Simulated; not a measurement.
Ag: the effect of functional

Crystal: Ag.

```
Ag
1.0
     2.93000    0.00000    0.00000
    -1.46500    2.53745    0.00000
     0.00000    0.00000    4.79000
Ag
2
Cartesian
  1.4650 0.8458 3.5925
  0.0000 1.6916 1.1975
```

This isn't the form of Ag at room conditions, which is fcc.

Alike in all runs:

- Program: an electronic-structure code
- Task: band structure
- Potentials or basis: all-electron LAPW, scalar-relativistic
- Cutoff: 233 eV (chosen from the basis error)
- Basis error allowed: 0.001 eV/atom
- k mesh: 10 × 10 × 6
- Occupations: fermi-dirac, width 0.05 eV
- Spin: no spin polarisation

Q: One run gave: pressure -10.5 GPa. Which functional did it use?
A. PBEsol
B. r2SCAN
C. LDA

A: C.

```csv
functional,pressure (GPa)
PBEsol,-6.1
LDA,-10.5
r2SCAN,-2.4
```

Cost: 3 timed runs behind this (inputs of 2 atoms) took 14 to 18 s of wall time each, on one thread of Arm Neoverse V1. The hosts were shared with other jobs. The program was a development build.
